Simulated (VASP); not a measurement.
Write the native input for VASP 6.6.1 that does the following.

| Property | Result |
| --- | --- |
| Task | relaxation of cell and atoms |
| Functional | revPBE |
| Dispersion | D4 |
| Potentials or basis | VASP PAW PBE potentials, release 64 (Mg, O) |
| Cutoff | 600 eV |
| k mesh | 6 × 6 × 6 |
| Occupations | fermi-dirac, width 0.05 eV |
| Spin | no spin polarisation |
| Further INCAR settings | ALGO = Normal; EDIFF = 1e-07; IBRION = 2; EDIFFG = -0.02; NSW = 60; ISIF = 3 |

The structure of MgO2 lies in POSCAR:

```
MgO2
1.0
    4.8286124700      0.0000000000      0.0000000000
    0.0000000000      4.8286124700      0.0000000000
    0.0000000000      0.0000000000      4.8286124700
Mg O
4 8
Direct
    0.0000000000      0.0000000000      0.0000000000
    0.5000000000      0.0000000000      0.5000000000
    0.5000000000      0.5000000000      0.0000000000
    0.0000000000      0.5000000000      0.5000000000
    0.5894244400      0.9105755600      0.0894244400
    0.9105755600      0.0894244400      0.5894244400
    0.0894244400      0.5894244400      0.9105755600
    0.4105755600      0.4105755600      0.4105755600
    0.5894244400      0.5894244400      0.5894244400
    0.9105755600      0.4105755600      0.0894244400
    0.0894244400      0.9105755600      0.4105755600
    0.4105755600      0.0894244400      0.9105755600
```

The cell is a database's computed one.

One way to write it, as run:

INCAR

```
ALGO = Normal ; EDIFF = 1E-7
EDIFFG = -0.02 ; ENCUT = 600
GGA = RE ; IBRION = 2
ISIF = 3 ; ISMEAR = -1
IVDW = 13 ; LASPH = T
LCHARG = F ; LREAL = F
LWAVE = F ; NELM = 80
NSW = 60 ; PREC = Accurate
SIGMA = 0.05
```

KPOINTS

```
k-points
0
Gamma
  6 6 6
```

Potentials or basis: VASP PAW PBE potentials, release 64 (Mg, O).

Run with:

```console
$ cat potpaw_PBE.64/Mg/POTCAR potpaw_PBE.64/O/POTCAR > POTCAR
$ mpirun -np 1 vasp_std > vasp.out
```

It gave:

The relaxed volume is 9.58 Å³/atom and the relaxed cell is a = 4.863 Å, b = 4.863 Å, c = 4.863 Å, α = 90.00°, β = 90.00°, γ = 90.00°. The space group after relaxing (to 0.05 Å) is Pa-3 (No. 205), the energy gained by relaxing is 1.9 meV/atom and the ionic steps are 4. The pressure after relaxing is -0.1 GPa, the largest force after relaxing is 0.019 eV/Å and the band gap on the k mesh is 3.88 eV, indirect (least direct gap 4.00 eV). The dispersion energy per atom is -0.293 eV.

Caveat: the PAW data sets were made with another functional, which shifts forces and pressure a little.

Wall time 5.2 min on 1 thread of Intel(R) Xeon(R) Platinum 8375C CPU @ 2.90GHz (Ice Lake), with other jobs on the host, peak memory 0.3 GiB.
